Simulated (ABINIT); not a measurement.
## SiO2 in ABINIT: convergence with k mesh

The system is SiO2.

```xyz
9
Lattice="3.9756 2.2953 2.6165 -3.9756 2.2953 2.6165 0.0000 -4.5906 2.6165" Properties=species:S:1:pos:R:3 pbc="T T T"
Si   -0.8574   -1.4851    3.9248
Si   -0.8574    1.4851    3.9248
Si    1.7148    0.0000    3.9248
O    -1.3237    2.2953    2.6165
O     2.6496   -0.0013    2.6165
O    -1.3259   -2.2940    2.6165
O     0.7574    1.3118    3.9248
O     0.7574   -1.3118    3.9248
O    -1.5148    0.0000    3.9248
```

The cell comes from a database or a generator and needn't be the stable form of this composition.

```yaml
Program: ABINIT 10.8.3 (patched build)
Task: single point
Functional: RPBE
Potentials_or_basis: PseudoDojo NC SR PBE v0.4.1 standard
Cutoff: 1143 eV
k_mesh: 1 × 1 × 1
Occupations: fermi-dirac, width 0.05 eV
Spin: no spin polarisation
```

These are the settings of the first run; the series varies k mesh, with any setting tied to it.

Hardware: Arm Neoverse V2, with other jobs on the host.

```csv
k mesh,"energy less the tightest run, at zero smearing (meV/atom)",pressure (GPa),largest force (eV/Å),gap on the mesh (eV),SCF cycles,CPU time (s)
1 × 1 × 1,177.80,4.81,0.350,5.732,17,12
2 × 2 × 2,2.94,4.50,0.396,5.885,16,50
3 × 3 × 3,0.09,4.51,0.397,5.889,16,160
4 × 4 × 4,0.00,4.51,0.398,5.889,16,320
```

Against the tightest run, the energy stays within 1 meV/atom from 3 × 3 × 3 on; the pressure stays within 0.1 GPa from 2 × 2 × 2 on; the largest force stays within 0.005 eV/Å from 2 × 2 × 2 on; the gap on the mesh stays within 0.01 eV from 2 × 2 × 2 on. Meshes of other sizes hit other points, so gaps and Fermi surfaces needn't settle smoothly. The tightest run that finished is the yardstick and may itself not be fully converged.

Caveat, for the tightest run too: the potentials were made for another functional, which shifts forces and pressure.
